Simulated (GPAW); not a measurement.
NbRh in GPAW: convergence with k mesh

NbRh:

```
CELL_PARAMETERS angstrom
2.84200 0.00000 0.00000
0.00000 2.84200 0.00000
0.00000 0.00000 3.80900
ATOMIC_POSITIONS crystal
Rh 0.50000 0.50000 0.50000
Nb 0.00000 0.00000 0.00000
```

| Property | Result |
| --- | --- |
| Program | GPAW 26.7.0 |
| Task | convergence study |
| Functional | RPBE |
| Potentials or basis | the program's PAW data sets (release 1.2.1) made for this functional |
| Cutoff | 600 eV |
| Basis | pw |
| k mesh | 2 × 2 × 2 |
| Occupations | fermi-dirac, width 0.05 eV |
| Spin | no spin polarisation |

These are the settings of the first run; the series varies k mesh, with any setting tied to it.

Hardware: 1 thread of Arm Neoverse V2 (shared host).

| k mesh | energy less the tightest run, at zero smearing (meV/atom) | pressure (GPa) | SCF cycles | CPU time (s) | peak memory (GiB) |
| --- | --- | --- | --- | --- | --- |
| 2 × 2 × 2 | -109.59 | 5.23 | 11 | 4.9 | 0.14 |
| 3 × 3 × 2 | -141.92 | 8.17 | 13 | 5.5 | 0.14 |
| 4 × 4 × 3 | -14.68 | 11.70 | 11 | 7.9 | 0.15 |
| 5 × 5 × 4 | -0.46 | 12.65 | 11 | 11 | 0.15 |
| 6 × 6 × 5 | 14.31 | 12.00 | 11 | 17 | 0.16 |
| 7 × 7 × 5 | 19.39 | 11.87 | 11 | 17 | 0.16 |
| 8 × 8 × 6 | -1.63 | 11.49 | 11 | 31 | 0.17 |
| 10 × 10 × 8 | -3.06 | 11.56 | 11 | 55 | 0.2 |
| 12 × 12 × 9 | 0.00 | 11.78 | 11 | 71 | 0.22 |

Not settled before the last step: the energy (to 1 meV/atom), the pressure (to 0.1 GPa). Meshes of other sizes hit other points, so gaps and Fermi surfaces needn't settle smoothly. The tightest run that finished is the yardstick and may itself not be fully converged.
